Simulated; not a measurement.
## La2Ce2O7: ¹⁷O NMR of the central transition

Cell: a computed structure from the Materials Project (it need not be an observed phase), taken as it stands.

Space group Fd-3m:1 (No. 227); a = 11.1774 Å.

```csv
site,Wyckoff,site symmetry,x,y,z
La,16c,.-3m,0.6250,0.3750,0.8750
Ce,16d,.-3m,0.3750,0.1250,0.8750
O9,8a,-43m,0.5000,0.5000,0.0000
O11,48f,2.mm,0.7806,0.5000,0.0000
```

One atom of each set is listed; the run and its k-mesh use a cell of 22 atoms with edges of 7.90, 7.90, 7.90 Å.

All values are calculated (DFT, LDA, plane waves and PAW, scalar-relativistic, 420 eV cutoff, Γ-centred 4×4×4 k-points, Fermi–Dirac smearing 0.02 eV), not measured.

¹⁷O has I = 5/2 and Q = -25.58 mb (Pyykkö 2018); at 14.1 T its Larmor frequency is ν₀ = 81.4 MHz. Only the quadrupole interaction is simulated: positions count from each site's isotropic chemical shift, and J coupling is left out, as are shift anisotropy and dipolar coupling, which fast spinning averages.

Problem. Give C_Q, η, the quadrupolar product P_Q = |C_Q|(1 + η²/3)^½, the second-order isotropic shift and the breadth of the pattern (fast magic-angle spinning) for each O site.

Solution. 

| site | first shell | C_Q (MHz) | η | P_Q (MHz) | δ_QIS (ppm) | breadth (kHz) |
| --- | --- | --- | --- | --- | --- | --- |
| O9 | 4 La at 2.42 Å | 0 | – | 0 | 0 | 0 |
| O11 | 2 Ce at 2.24 Å, 2 La at 2.63 Å | -0.961 | 0.87 | 1.07 | -1.04 | 0.191 |

δ_QIS = −(ν_Q²/30ν₀²)[I(I+1) − 3/4](1 + η²/3) × 10⁶ ppm with ν_Q = 3|C_Q|/[2I(2I−1)]; it falls as 1/B₀² in ppm, and the breadth as 1/B₀ in kHz.

O9 sits on a cubic site, where every gradient vanishes.

At this cell the LDA pressure is -6 GPa, so with LDA the cell would shrink if it were relaxed. Without spin–orbit coupling the gradients at and beside Ce can be off by some per cent, at some sites by more.

Hardware: 1 thread of Arm Neoverse V1 (aarch64; 8 cores open to the job, memory cap 2.5 GiB, no GPU), a shared host with a load of 0.8 a core. Wall time 54 s, CPU time 54 s, peak memory 0.83 GiB.
